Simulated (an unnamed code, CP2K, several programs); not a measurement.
Energy against volume for a 9-atom cell of CsBe₂BO₃F₂ from a published structure, at fixed shape and fractional coordinates, computed by several methods (PBE and r2SCAN, where shown, with plane waves in the unnamed code); the cell shown is that of r2SCAN. With free coordinates or axes held, a curve is too stiff, and on another method's shape its minimum isn't the method's own volume. It is trigonal, R32 (No. 155); conventional cell a = 4.459 Å, c = 21.345 Å, 13.61 Å³ an atom. Cs is surrounded by 6 F at 2.97 Å; Be is surrounded by 1 F at 1.53 Å and 3 O at 1.64 Å; B is surrounded by 3 O at 1.37 Å; O is surrounded by 1 B at 1.37 Å and 2 Be at 1.64 Å; F is surrounded by 1 Be at 1.53 Å and 3 Cs at 2.97 Å. Computed at 0 K without zero-point motion; spin polarisation is off. Energies count from each curve's lowest point; fits are third-order Birch-Murnaghan.

```cif
data_structure
_symmetry_space_group_name_H-M 'R32:H'
_symmetry_Int_Tables_number 155
_cell_length_a 4.4589
_cell_length_b 4.4589
_cell_length_c 21.3448
_cell_angle_alpha 90.000
_cell_angle_beta 90.000
_cell_angle_gamma 120.000
_cell_volume 367.51
loop_
_atom_site_label
_atom_site_type_symbol
_atom_site_symmetry_multiplicity
_atom_site_Wyckoff_symbol
_atom_site_fract_x
_atom_site_fract_y
_atom_site_fract_z
_atom_site_occupancy
Cs1 Cs 3 a 0.00000 0.00000 0.00000 1
Be1 Be 6 c 0.00000 0.00000 0.19252 1
B1 B 3 b 0.33333 0.66667 0.16667 1
O1 O 9 e 0.02543 0.35876 0.16667 1
F1 F 6 c 0.00000 0.00000 0.26428 1
```

Q: r2SCAN, on the shape of its own relaxed cell, gives
```
V (Å³/atom)  E (meV/atom)
     12.795         17.57
     13.203          4.19
     13.612          0.00
     14.020          3.74
     14.428         14.33
```
What equilibrium volume and bulk modulus follow?

A: V₀ = 13.61 Å³ an atom and B₀ = 103 GPa.

light PBE (260 eV, its own mesh), on the shape of the cell shown:
```csv
V (Å³/atom),E (meV/atom)
12.523,70.04
13.067,38.69
13.612,3.20
14.156,0.00
14.700,16.32
15.245,30.87
```
The points scatter about a smooth fit, as a low cutoff and a light mesh can make them, so no fit is quoted.

PBE/DZVP (CP2K), on the shape of the cell shown:
```tsv
V (Å³/atom)	E (meV/atom)
11.978	127.80
12.795	43.99
13.612	5.34
14.428	0.00
15.245	19.82
```
V₀ = 14.16 Å³ an atom and B₀ = 93 GPa.

PBE/SZV (CP2K), on the shape of the cell shown:
```tsv
V (Å³/atom)	E (meV/atom)
11.978	382.59
12.795	215.89
13.612	105.26
14.428	36.53
15.245	0.00
```
The lowest point is an end point, so the minimum isn't bracketed.

Q: PBE, on the shape of its own relaxed cell, gives

| V (Å³/atom) | E (meV/atom) |
| --- | --- |
| 13.330 | 16.46 |
| 13.756 | 3.89 |
| 14.181 | 0.00 |
| 14.606 | 3.50 |
| 15.032 | 13.47 |

What equilibrium volume and bulk modulus follow?

A: V₀ = 14.18 Å³ an atom and B₀ = 93 GPa.

Wall times with 9 atoms in the input, where recorded: PBE single point in the unnamed code (11 runs), 2.5 to 13 s each; r2SCAN single point in the unnamed code (5 runs), 24 to 27 s each. They ran on 2 threads of Arm Neoverse N1. The times give a sense of scale, and aren't a controlled comparison. The hosts were shared with other jobs. The unnamed code was a development build.
